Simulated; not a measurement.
MgSe (P6_3mc), phonons: input and output

Method: PBEsol, PAW on the program's default frozen-core files (fitted under PBE), scalar-relativistic.

Cell and atoms were relaxed beforehand by PAW with this functional.

The structure is one entry of a database and needn't be the stable phase.

Command line:

```sh
dft run input.yaml --threads 1 --pin off --max-ram 3072MiB --backend cpu --events-out ev --progress --plain --runs-dir out
```

Input:

```yaml
crystal:
  lattice:
    - [4.21950692257, 0.0, 0.0]
    - [-2.10975346129, 3.65420018639, 0.0]
    - [0.0, 0.0, 6.78471862037]
  atoms:
    - { symbol: Mg, position: [0.666666666667, 0.333333333333, 0.497654360965] }
    - { symbol: Mg, position: [0.333333333333, 0.666666666667, 0.997654360965] }
    - { symbol: Se, position: [0.666666666667, 0.333333333333, 0.877345639035] }
    - { symbol: Se, position: [0.333333333333, 0.666666666667, 0.377345639035] }
kpoints:
  mp_grid: { grid: [6, 6, 4] }
scf:
  occupations: { method: fixed }
hamiltonian:
  xc: pbesol
  pseudopotentials: { kind: paw }
phonons:
  method: dfpt
  dielectric: true
  rigid_motions: translations
```

Output (shortened where marked):

```
Warning: RAYON_NUM_THREADS=1 ignored (pool sized by the plan → 1); use --threads N
Engine: dft, aarch64-unknown-linux-gnu
Pseudopotentials: kind: paw
Pseudopotential: Mg, paw, valence charge 10, recommended cutoff 420 eV (normal), Mg.paw
Pseudopotential: Se, paw, valence charge 16, recommended cutoff 420 eV (normal), Se.paw
Functional definition: PBEsol
  exchange = pbesol_x
  correlation = pbesol_c
Crystal: 4 atoms, lattice volume = 104.613 Å³
Basis set: ecut = 420 eV, 2009 PW (Γ), exchange–correlation on 60×60×96 points (8 copies of the dense FFT grid, shifted against one another)
Bands: 32, of which v1, the nominal top of the filled ones, is band 26 counted from 1 (25 counted from 0)
Symmetry: 12 space group operations
k-points: 47 of 144 (irreducible under 2 space group operations, time reversal used)
Non-local potential: Mg, projectors of the file, l = 0: 3, l = 1: 2, l = 2: 1
Non-local potential: Se, projectors of the file, l = 0: 2, l = 1: 2, l = 2: 3, l = 3: 1
PAW form: soft (Blöchl's): semilocal exchange-correlation on the pseudo side does not see the compensation charge
PAW frozen core: Mg, regenerated for the run's functional, and the local potential with it (the file was generated under x = pbe(κ = 0.804, μ = 0.2195149727645171), c = pbe(β = 0.06672455060314922))
PAW frozen core: Se, regenerated for the run's functional, and the local potential with it (the file was generated under x = pbe(κ = 0.804, μ = 0.2195149727645171), c = pbe(β = 0.06672455060314922))
PAW one-centre angular grid: Mg, 110 points (default); XC on 64 Gauss nodes
PAW one-centre angular grid: Se, 590 points (default); XC on 64 Gauss nodes
Initial density: superposition of atomic densities (neutral atoms: chi_scale 0, normalization atom), corrected by the library's trained network
Initial wavefunctions: pseudopotential atomic-orbital guess
Functional: x = pbesol(κ = 0.804, μ = 0.12345679012345678), c = pbesol(β = 0.046)
[... 54 lines left out ...]
  ε∞ (high-frequency dielectric tensor):
        4.708738     0.000000     0.000000
        0.000000     4.708738     0.000000
        0.000000     0.000000     4.841740
  ε⁰ (static dielectric tensor: ions relaxed, cell fixed):
        7.109624     0.000000     0.000000
        0.000000     7.109624    -0.000000
        0.000000    -0.000000     7.724735
  ε⁰ − ε∞ (ionic part):
        2.400885     0.000000     0.000000
        0.000000     2.400885    -0.000000
        0.000000    -0.000000     2.882995
  softest optical mode at Γ: 54.03 cm⁻¹; the repairs (sum rule, projections) moved no ω² at Γ by more than (1.58 cm⁻¹)²
  Born effective charges Z* (e; rows j = field, columns β = displacement):
    site 0:
         1.87677    0.00000    0.00000
         0.00000    1.87677    0.00000
         0.00000    0.00000    1.96053
    site 1:
         1.87677    0.00000    0.00000
         0.00000    1.87677    0.00000
         0.00000    0.00000    1.96053
    site 2:
        -1.87677   -0.00000   -0.00000
        -0.00000   -1.87677   -0.00000
        -0.00000   -0.00000   -1.96053
    site 3:
        -1.87677   -0.00000   -0.00000
        -0.00000   -1.87677   -0.00000
        -0.00000   -0.00000   -1.96053
  Z* charge neutrality: 4.582e-3 e pre-enforcement
  solved inside a basis spanned on kpoints, on 10×10×6 k-points, its susceptibility summed on 14×14×8: ε∞ is read to err by 1.4e-2, Z* by 1.9e-2 e (field_mesh: kpoints solves on kpoints); Z* is corrected for what the basis lacks
  optical modes at Γ without the LO–TO term, one row a degenerate level:
      ω (cm⁻¹)  modes    IR ((D/Å)²/amu)
         54.03      2             0.0000
        159.91      1             0.0000
        259.78      1             9.5428
        268.03      2             0.0000
        272.51      2            17.4896
        288.24      1             0.0000
  optical modes at Γ + LO–TO along q̂ = [1.0000, 0.0000, 0.0000]:
      ω (cm⁻¹)  modes    IR ((D/Å)²/amu)
         54.03      2             0.0000
        159.91      1             0.0000
        259.78      1             9.5428
        268.03      2             0.0000
        272.51      1             8.7448
        288.24      1             0.0000
        334.85      1             8.7448
  optical modes at Γ + LO–TO along q̂ = [0.0000, 1.0000, 0.0000]:
      ω (cm⁻¹)  modes    IR ((D/Å)²/amu)
         54.03      2             0.0000
        159.91      1             0.0000
        259.78      1             9.5428
        268.03      2             0.0000
        272.51      1             8.7448
        288.24      1             0.0000
        334.85      1             8.7448
  optical modes at Γ + LO–TO along q̂ = [0.0000, 0.0000, 1.0000]:
      ω (cm⁻¹)  modes    IR ((D/Å)²/amu)
         54.03      2             0.0000
        159.91      1             0.0000
        268.03      2             0.0000
        272.51      2            17.4896
        288.24      1             0.0000
        328.13      1             9.5428
```

Self-consistency was reached.

### Zone-centre phonons

Harmonic phonons of a crystal by Kohn-Sham DFT at the given cell, standard atomic masses, acoustic sum rule imposed; negative wavenumbers are unstable modes; optical zone-centre levels upwards with Mulliken labels, activity, and the element with most of the kinetic energy.

| Property | Result |
| --- | --- |
| Point group | 6mm |

| number | phonon wavenumber (cm⁻¹) | label | infrared | raman | lead element |
| --- | --- | --- | --- | --- | --- |
| 1 | 54 | E2 | no | yes | Se |
| 2 | 159.9 | B1 | no | no | Se |
| 3 | 259.8 | A1 | yes | yes | Mg |
| 4 | 268 | E2 | no | yes | Mg |
| 5 | 272.5 | E1 | yes | yes | Mg |
| 6 | 288.2 | B1 | no | no | Mg |

Field response:

Linear response of an insulating crystal by Kohn-Sham DFT to a field and to zone-centre displacements, local fields included; Born charges neutralised; LO modes for wave vectors along x and z; Cartesian axes as in the input.

| Quantity | Value |
| --- | --- |
| Dielectric electronic (x, y, z) | 4.709, 4.709, 4.842 |
| Dielectric static (x, y, z) | 7.11, 7.11, 7.725 |
| Highest phonon with field along x | 334.8 cm⁻¹ |
| Highest phonon with field along z | 328.1 cm⁻¹ |
| Highest phonon without field | 288.2 cm⁻¹ |

| atom | born charge xx (e) | born charge yy (e) | born charge zz (e) |
| --- | --- | --- | --- |
| Mg1 | 1.877 | 1.877 | 1.961 |
| Mg2 | 1.877 | 1.877 | 1.961 |
| Se3 | -1.877 | -1.877 | -1.961 |
| Se4 | -1.877 | -1.877 | -1.961 |

Caveats: frozen-core PAW files fitted under PBE, their cores solved anew for the functional of the run; zone-boundary modes aren't tested; field response not resolved by the mesh; no LO-TO term at the zone centre.

Time and hardware: 4.4 min on 1 thread of Arm Neoverse V1 (shared host), peak memory 0.99 GiB.
